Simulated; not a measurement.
Set up this calculation, as the native input.

```
Task                : elastic constants
Functional          : PBEsol
Potentials or basis : built-in PAW
Cutoff              : 420 eV (not typed: the program's choice for these potentials)
k mesh              : 6 × 6 × 3
Occupations         : fixed
Spin                : no spin polarisation
Atoms under strain  : clamped
```

The system is GaP.

```
Ga P
1.0
     3.84172    0.00000    0.00000
    -1.92086    3.32703    0.00000
     0.00000    0.00000    6.33293
Ga P
2 2
Direct
  0.33333 0.66667 0.00005
  0.66667 0.33333 0.50005
  0.33333 0.66667 0.37395
  0.66667 0.33333 0.87395
```

Measurements of this composition are mostly on another form, of space group No. 216.

One way to write it, as run:

input.yaml

```yaml
crystal:
  lattice:
    - [3.8417188846, 0.0, 0.0]
    - [-1.9208594423, 3.3270261483, 0.0]
    - [0.0, 0.0, 6.33293273]
  atoms:
    - { symbol: Ga, position: [0.3333333333, 0.6666666667, 5.449e-05] }
    - { symbol: Ga, position: [0.6666666667, 0.3333333333, 0.50005449] }
    - { symbol: P, position: [0.3333333333, 0.6666666667, 0.37394551] }
    - { symbol: P, position: [0.6666666667, 0.3333333333, 0.87394551] }
hamiltonian:
  xc: pbesol
  pseudopotentials: { kind: paw }
kpoints:
  mp_grid: { grid: [6, 6, 3] }
scf:
  occupations: { method: fixed }
output:
  forces: true
  stress: true
elastic:
  mode: clamped_ion
  stencil: two_point
```

Potentials or basis: built-in PAW.

Command:

```bash
$ dft run input.yaml --threads 2 --pin off --max-ram 5632MiB --backend cpu --events-out ev --progress --plain --runs-dir out
```

Results of the run:

```yaml
Pressure: -0.5 GPa
Band_gap_on_the_k_mesh: 1.27 eV, direct
Voigt_bulk_modulus: 82 GPa
```

Caveat: odd divisions of the mesh miss points on the zone boundary, where band edges often lie, so the gap on the mesh can be too wide; the PAW data sets come from PBE, with cores solved anew for the run's functional, which leaves a small shift of forces and pressure.

Wall time 40 s on 2 threads of AMD EPYC (Zen 3), with other jobs on the host, peak memory 0.37 GiB.
